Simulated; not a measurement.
## Structure relaxation of PtI4

Method: DFT PBE, scalar-relativistic, plane waves, PAW. Cutoff 420 eV, Γ-centred k mesh, Gaussian smearing, no spin polarisation in the final step.

The start is a database structure of PtI4, space group Pbca (No. 61).

```
Pt I
1.0
     6.93375    0.00000    0.00000
     0.00000   13.39515    0.00000
     0.00000    0.00000   15.91440
Pt I
8 32
Direct
  0.59471 0.67289 0.68909
  0.09471 0.82711 0.31091
  0.90529 0.17289 0.68909
  0.40529 0.32711 0.31091
  0.40529 0.17289 0.81091
  0.59471 0.82711 0.18909
  0.90529 0.32711 0.18909
  0.09471 0.67289 0.81091
  0.22129 0.44010 0.18482
  0.74990 0.44594 0.07273
  0.58548 0.28459 0.69318
  0.75010 0.55406 0.57273
  0.27871 0.94010 0.18482
  0.05582 0.20939 0.06882
  0.44418 0.79061 0.56882
  0.25010 0.55406 0.92727
  0.05582 0.29061 0.56882
  0.91452 0.71541 0.19318
  0.55582 0.29061 0.93118
  0.44418 0.70939 0.06882
  0.24990 0.44594 0.42727
  0.41452 0.71541 0.30682
  0.24990 0.05406 0.92727
  0.91452 0.78459 0.69318
  0.58548 0.21541 0.19318
  0.55582 0.20939 0.43118
  0.08548 0.21541 0.30682
  0.22129 0.05990 0.68482
  0.72129 0.44010 0.31518
  0.74990 0.05406 0.57273
  0.77871 0.55990 0.81518
  0.94418 0.79061 0.93118
  0.27871 0.55990 0.68482
  0.25010 0.94594 0.42727
  0.41452 0.78459 0.80682
  0.72129 0.05990 0.81518
  0.94418 0.70939 0.43118
  0.08548 0.28459 0.80682
  0.75010 0.94594 0.07273
  0.77871 0.94010 0.31518
```

Steps on the 4×2×2 mesh (40 atoms). 7 of 10 steps are shown, and the free energy counts from the last. Trial steps that were taken back and renewals of the plane-wave basis can be among the rows.

```
step  ΔF (meV/atom) V (Å³/atom) P (GPa) largest force component (eV/Å)
   1            6.8        36.95     0.96                           0.148
   2            3.9        40.22    -0.42                           0.129
   3            1.2        39.56    -0.10                           0.055
   4            0.6        39.67     0.08                           0.027
   5            1.5        40.31    -0.05                           0.090
   6            0.5        39.97     0.00                           0.012
  10            0.0        40.46     0.00                           0.004
```

A final relaxation ran on a 4×2×2 mesh. The relaxed crystal, Pbca (No. 61):

Space group Pbca (No. 61). a = 6.990 Å, b = 14.302 Å, c = 16.186 Å, α = 90.00°, β = 90.00°, γ = 90.00°
| atom | site | symmetry | x | y | z |
| --- | --- | --- | --- | --- | --- |
| Pt | 8c | 1 | 0.5911 | 0.6850 | 0.6893 |
| I | 8c | 1 | 0.2230 | 0.4217 | 0.1857 |
| I | 8c | 1 | 0.7559 | 0.4271 | 0.0737 |
| I | 8c | 1 | 0.5899 | 0.2894 | 0.6950 |
| I | 8c | 1 | 0.0598 | 0.2036 | 0.0691 |

```
Volume per atom          : 40.5 Å³
Density                  : 5.8 g/cm³
Energy over the elements : -0.139 eV/atom
Gap on the 4×2×2 mesh    : 0.85 eV
```

Energies over the elements count from the elements' standard structures at the same level, with no empirical corrections.

The final run used a 4×2×2 mesh on its 40-atom cell and 0.02 eV smearing. No dispersion correction is applied, so the spacing between layers, chains or molecules is poorly fixed, and with it the volume and density. Spin–orbit coupling is left out.

Symmetry constrained the relaxation, so the result can be a saddle point.

Cost: 3 runs of about 65 core-minutes in all, on AMD EPYC 9R45 (Zen 5) (shared hosts).